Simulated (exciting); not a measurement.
# ScGa3 (Pm-3m) in exciting: single point with PBE

Aim: the single point of ScGa3 with PBE.

Everything below comes from runs of exciting sodium. Logs are shortened: lines on timing, memory, paths and dates and some standing lists are left out, and cuts for length are marked.

## Step 1: Starting point

It takes space group Pm-3m (No. 221, cubic). The conventional cell has a = 4.095 Å, b = 4.095 Å, c = 4.095 Å, α = 90.00°, β = 90.00°, γ = 90.00°. Ga (site symmetry 4/mmm) has 8 Ga at 2.90 Å and 4 Sc at 2.90 Å as nearest neighbours. Sc (site symmetry m-3m) is surrounded by 12 Ga at 2.90 Å.

## Step 2: Single point, PBE

input.xml reads:

```xml
<input>
  <title>ScGa3</title>
  <structure speciespath="./" tshift="false">
    <crystal scale="1">
      <basevect>7.738428480343 0.000000000000 0.000000000000</basevect>
      <basevect>0.000000000000 7.738428480343 0.000000000000</basevect>
      <basevect>0.000000000000 0.000000000000 7.738428480343</basevect>
    </crystal>
    <species speciesfile="Ga.xml" rmt="2">
      <atom coord="0.500000000000 0.500000000000 0.000000000000"/>
      <atom coord="0.500000000000 0.000000000000 0.500000000000"/>
      <atom coord="0.000000000000 0.500000000000 0.500000000000"/>
    </species>
    <species speciesfile="Sc.xml" rmt="2">
      <atom coord="0.000000000000 0.000000000000 0.000000000000"/>
    </species>
  </structure>
  <groundstate do="fromscratch" ngridk="7 7 7" rgkmax="9" gmaxvr="14" lmaxapw="10" lmaxmat="10" lmaxvr="8" xctype="GGA_PBE" stype="Gaussian" swidth="0.00040424" nempty="18" ValenceRelativity="iora*" epsengy="1e-05" epspot="1e-05" maxscl="60" tforce="true" outputlevel="low"/>
</input>
```

Potentials or basis: all-electron LAPW+lo, shipped species files, valence relativity iora*.

Command:

```console
$ OMP_NUM_THREADS=1 exciting_smp
```

INFO.OUT:

```text
================================================================================
EXCITING SODIUM started
[... 10 lines left out ...]

 Lattice vectors (cartesian) :
      7.7384284803      0.0000000000      0.0000000000
      0.0000000000      7.7384284803      0.0000000000
      0.0000000000      0.0000000000      7.7384284803

 Reciprocal lattice vectors (cartesian) :
      0.8119459039      0.0000000000      0.0000000000
      0.0000000000      0.8119459039      0.0000000000
      0.0000000000      0.0000000000      0.8119459039

 Unit cell volume                           :     463.4024434289
 Brillouin zone volume                      :       0.5352803313

 Species :    1 (Ga)
     parameters loaded from                 :    Ga.xml
     name                                   :    gallium

     atomic positions (lattice) :
       1 :   0.50000000  0.50000000  0.00000000
       2 :   0.50000000  0.00000000  0.50000000
       3 :   0.00000000  0.50000000  0.50000000

 Species :    2 (Sc)
     parameters loaded from                 :    Sc.xml
     name                                   :    scandium

     atomic positions (lattice) :
       1 :   0.00000000  0.00000000  0.00000000

 Total number of atoms per unit cell        :       4

 Spin treatment                             :    spin-unpolarised

 Number of Bravais lattice symmetries       :      48
 Number of crystal symmetries               :      48

 k-point grid                               :       7    7    7
 Total number of k-points                   :      20
 k-point set is reduced with crystal symmetries

 R^MT_min * |G+k|_max (rgkmax)              :       9.00000000

 G-vector grid sizes                        :      36    36    36
 Total number of G-vectors                  :   21559

 Total nuclear charge                       :    -114.00000000
 Total electronic charge                    :     114.00000000

 Number of empty states                     :      18
 Total number of valence states             :      44

 Exchange-correlation type                  :      20
     Perdew-Burke-Ernzerhof, Phys. Rev. Lett. 77, 3865 (1996)
     Generalised gradient approximation (GGA)

 Smearing scheme                            :    Gaussian
 Smearing width                             :       0.00040424

++++++++++++++++++++++++++++++++++++++++++++++++++++++++++++++++++++++++++++++++
+ Ending initialization                                                        +
++++++++++++++++++++++++++++++++++++++++++++++++++++++++++++++++++++++++++++++++

********************************************************************************
* Groundstate module started                                                   *
********************************************************************************
 Output level for this task is set to low

++++++++++++++++++++++++++++++++++++++++++++++++++++++++++++++++++++++++++++++++
[... 5 lines left out ...]
+ SCF iteration number :    1                                                  +
++++++++++++++++++++++++++++++++++++++++++++++++++++++++++++++++++++++++++++++++
 Total energy                               :     -6588.02639604
 _______________________________________________________________
 Fermi energy                               :         0.30735849
 DOS at Fermi energy (states/Ha/cell)       :        76.65069198
 Electron charge: Core leakage              :         0.01851511

++++++++++++++++++++++++++++++++++++++++++++++++++++++++++++++++++++++++++++++++
+ SCF iteration number :    2                                                  +
++++++++++++++++++++++++++++++++++++++++++++++++++++++++++++++++++++++++++++++++
 Total energy                               :     -6594.11890797
 _______________________________________________________________
 Fermi energy                               :         0.31090699
 DOS at Fermi energy (states/Ha/cell)       :       531.36827608
 Electron charge: Core leakage              :         0.01813771

 RMS change in effective potential (target) :  0.498319E-01  ( 0.100000E-04)
 Absolute change in total energy   (target) :   6.09251      ( 0.100000E-04)
 Charge distance                   (target) :  0.568289E-02  ( 0.100000E-04)
 Abs. change in max-nonIBS-force   (target) :   0.00000      ( 0.500000E-04)

++++++++++++++++++++++++++++++++++++++++++++++++++++++++++++++++++++++++++++++++
+ SCF iteration number :    3                                                  +
++++++++++++++++++++++++++++++++++++++++++++++++++++++++++++++++++++++++++++++++
 Total energy                               :     -6595.34067056
 _______________________________________________________________
 Fermi energy                               :         0.30882971
 DOS at Fermi energy (states/Ha/cell)       :       454.69657994
 Electron charge: Core leakage              :         0.01805270
[... 169 lines left out ...]
 RMS change in effective potential (target) :  0.238734E-07  ( 0.100000E-04)
 Absolute change in total energy   (target) :  0.338454E-05  ( 0.100000E-04)
 Charge distance                   (target) :  0.772586E-08  ( 0.100000E-04)
 Abs. change in max-nonIBS-force   (target) :   0.00000      ( 0.500000E-04)

++++++++++++++++++++++++++++++++++++++++++++++++++++++++++++++++++++++++++++++++
+ SCF iteration number :   16                                                  +
++++++++++++++++++++++++++++++++++++++++++++++++++++++++++++++++++++++++++++++++
 Total energy                               :     -6596.67158038
 _______________________________________________________________
 Fermi energy                               :         0.30317389
 DOS at Fermi energy (states/Ha/cell)       :       537.32609122
 Electron charge: Core leakage              :         0.01791251

 RMS change in effective potential (target) :  0.287022E-07  ( 0.100000E-04)
 Absolute change in total energy   (target) :  0.523083E-06  ( 0.100000E-04)
 Charge distance                   (target) :  0.314497E-08  ( 0.100000E-04)
 Abs. change in max-nonIBS-force   (target) :   0.00000      ( 0.500000E-04)

++++++++++++++++++++++++++++++++++++++++++++++++++++++++++++++++++++++++++++++++
| Convergency criteria checked for the last 2 iterations                       +
| Convergence targets achieved. Performing final SCF iteration                 +
++++++++++++++++++++++++++++++++++++++++++++++++++++++++++++++++++++++++++++++++
 Total energy                               :     -6596.67157915
 _______________________________________________________________
 Fermi energy                               :         0.30317390
 DOS at Fermi energy (states/Ha/cell)       :       537.32540006
 Electron charge: Core leakage              :         0.01791251

++++++++++++++++++++++++++++++++++++++++++++++++++++++++++++++++++++++++++++++++
+ Self-consistent loop stopped                                                 +
++++++++++++++++++++++++++++++++++++++++++++++++++++++++++++++++++++++++++++++++
 STATE.OUT is written

--------------------------------------------------------------------------------
- Writing atomic positions and forces                                          -
--------------------------------------------------------------------------------

 Atomic positions (lattice) :
 atom     1  Ga  :     0.50000000    0.50000000    0.00000000
 atom     2  Ga  :     0.50000000    0.00000000    0.50000000
 atom     3  Ga  :     0.00000000    0.50000000    0.50000000
 atom     4  Sc  :     0.00000000    0.00000000    0.00000000

 Total atomic forces including IBS (cartesian) :
 atom     1  Ga  :     0.00000000   -0.00000000    0.00000000
 atom     2  Ga  :     0.00000000    0.00000000   -0.00000000
 atom     3  Ga  :     0.00000000    0.00000000   -0.00000000
 atom     4  Sc  :    -0.00000000   -0.00000000    0.00000000

 Atomic force components including IBS (cartesian) :
 atom     1  Ga  :     0.00000000   -0.00000000    0.00000000   HF force
                 :    -0.00000000    0.00000000    0.00000000   core correction
                 :    -0.00000000    0.00000000   -0.00000000   IBS correction
 atom     2  Ga  :     0.00000000    0.00000000    0.00000000   HF force
                 :     0.00000000    0.00000000    0.00000000   core correction
                 :     0.00000000    0.00000000   -0.00000000   IBS correction
 atom     3  Ga  :    -0.00000000   -0.00000000    0.00000000   HF force
                 :    -0.00000000    0.00000000    0.00000000   core correction
                 :     0.00000000   -0.00000000   -0.00000000   IBS correction
 atom     4  Sc  :    -0.00000000   -0.00000000    0.00000000   HF force
                 :     0.00000000    0.00000000    0.00000000   core correction
                 :    -0.00000000   -0.00000000    0.00000000   IBS correction

********************************************************************************
* Groundstate module stopped                                                   *
********************************************************************************

--------------------------------------------------------------------------------
- CAUTION! Warnings have been written in file WARNING.OUT !                    -
--------------------------------------------------------------------------------
================================================================================
| EXCITING SODIUM stopped                                                      =
================================================================================
```

Wall time 5.8 min (1 thread of Arm Neoverse V2, shared host); peak memory 0.21 GiB.

Results:

```
Free energy            : -179504.5795 eV
Band gap on the k mesh : none (metal or under the smearing width)
```
